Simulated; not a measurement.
Crystal: Bi2S2O.

```xyz
10
Lattice="3.9541 0.0000 0.0000 0.0000 3.9541 0.0000 0.0000 0.0000 14.0506" Properties=species:S:1:pos:R:3 pbc="T T T"
Bi    0.0000    1.9771    5.7735
Bi    1.9771    0.0000    8.2771
Bi    1.9771    0.0000    1.8758
Bi    0.0000    1.9771   12.1748
S     1.9771    0.0000    4.3910
S     0.0000    1.9771    9.6596
S     0.0000    1.9771    1.4850
S     1.9771    0.0000   12.5656
O     1.9771    1.9771    7.0253
O     0.0000    0.0000    7.0253
```

The cell comes from a database or a generator and needn't be the stable form of this composition.

Base run:

```yaml
Program: an electronic-structure code
Functional: LDA
Potentials_or_basis: built-in PAW
Cutoff: 420 eV
Density_cutoff: 1680 eV
k_mesh: 7 × 7 × 2
Occupations: fermi-dirac, width 0.05 eV
Spin: no spin polarisation
```

Its results: band gap on the k mesh 1.07 eV, direct; pressure -3.5 GPa; largest force 0.097 eV/Å.

**Question.** The run is repeated on the same cell with these changes: functional from LDA to PBEsol. What comes out?

**Answer.** Band gap on the k mesh 1.09 eV, direct; pressure -1.4 GPa; largest force 0.131 eV/Å.

PBEsol binds less tightly than LDA, so the same cell stands under more pressure.

Caveats: the k mesh misses the band edges, so the gap on the mesh is wider than the one along the path; spin-orbit coupling is left out, which as a rule narrows the gap of such compounds by several tenths of an eV; the PAW data sets come from PBE, with cores solved anew for the run's functional, which leaves a small shift of forces and pressure; this functional lacks dispersion, which binds the layers, so the pressure and a relaxed spacing across them are unreliable (some runs).

Not every run made on this cell is shown here.

Wall-clock times with 10 atoms in the input: PBEsol band structure, 20 s on 4 threads of Intel Xeon Platinum 8375C (Ice Lake); LDA band structure, 24 s on 4 threads of Arm Neoverse V2. Launch command: `dft run input.yaml --threads 4 --pin off --max-ram 11264MiB --backend cpu --events-out ev --progress --plain --runs-dir out`. Each time covers all that its run computed. The hosts were shared, and the program was a development build.
